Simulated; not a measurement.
## Run times of several calculations on Sr2H3NO6

Cell: 12 atoms, space group P-62m, a = 6.604 Å, b = 6.604 Å, c = 3.558 Å, α = 90.00°, β = 90.00°, γ = 120.00°.

All runs are DFT with the program on 1 thread of Arm Neoverse V1 (aarch64; 28 cores open to the job, memory cap 2.5 GiB, no GPU), a shared host.

(1) Rank the runs by wall time, shortest first.
A. relaxation of the ions, PBE, 420 eV, 4×4×6 k-points, smearing 0.02 eV
B. single point at relaxed positions, r2SCAN, 500 eV, 4×4×6 k-points, smearing 0.02 eV
C. single point, PBE, 420 eV, 4×4×6 k-points, smearing 0.02 eV

## Answers

(1) C (16 s, 0.39 GiB), B (38 s, 0.64 GiB), A (54 s, 0.41 GiB).
